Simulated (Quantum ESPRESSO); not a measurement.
**K2Se under changes of volume**

One of the cells (37.690 Å³/atom); the others are scaled copies at fixed shape and fractional positions:

```xyz
3
Lattice="0.0000 3.8380 3.8380 3.8380 0.0000 3.8380 3.8380 3.8380 0.0000" Properties=species:S:1:pos:R:3 pbc="T T T"
Se    0.0000    0.0000    0.0000
K     5.7570    5.7570    5.7570
K     1.9190    1.9190    1.9190
```

```yaml
Program: Quantum ESPRESSO 7.5
Functional: PBEsol
Potentials_or_basis: GBRV 1.5 PBEsol
Cutoff: 612 eV
Density_cutoff: 4898 eV
k_mesh: 6 × 6 × 6
Occupations: fermi-dirac, width 0.05 eV
Spin: no spin polarisation
```

```csv
volume (Å³/atom),energy over the lowest point (meV/atom),pressure (GPa),gap on the mesh (eV)
35.428,?,?,?
36.182,0.46,0.1,2.14
36.936,0.00,-0.3,2.10
37.690,1.17,-0.6,2.06
38.444,3.79,-0.9,2.02
39.197,7.77,-1.1,1.98
39.951,12.91,-1.4,1.94
```

Problem. What does the run at 35.428 Å³/atom give?

Solution. Energy over the lowest point 2.72 meV/atom; pressure 0.5 GPa; gap on the mesh 2.18 eV.

Worked out: A Birch-Murnaghan fit of order 3 (a polynomial in V^(-2/3)) to the other rows has its minimum at 36.76 Å³/atom with B0 = V·E''(V) = 17.3 GPa and B' = 4.1. It gives 2.73 meV/atom at 35.428 Å³/atom, against the run's 2.72, and -dE/dV = 0.7 GPa, against 0.5. A straight line through the other rows of the gap, of slope -2.02 eV per unit of ln V, extrapolates to 2.18 eV, against the run's 2.18.

Energies are extrapolated to zero smearing.

A mesh can miss the band edges. Spin-orbit coupling on Se is left out.

Timing: 7 timed runs behind this (PBEsol single point; inputs of 3 atoms) needed 26 to 32 s of wall time each (median 27 s), on 2 MPI ranks of Intel Xeon Platinum 8488C (Sapphire Rapids). Launch command: `OMP_NUM_THREADS=1 mpirun -n 2 pw.x -nk 2 -in pw.in > pw.out`. The hosts were shared, so the times are rough.
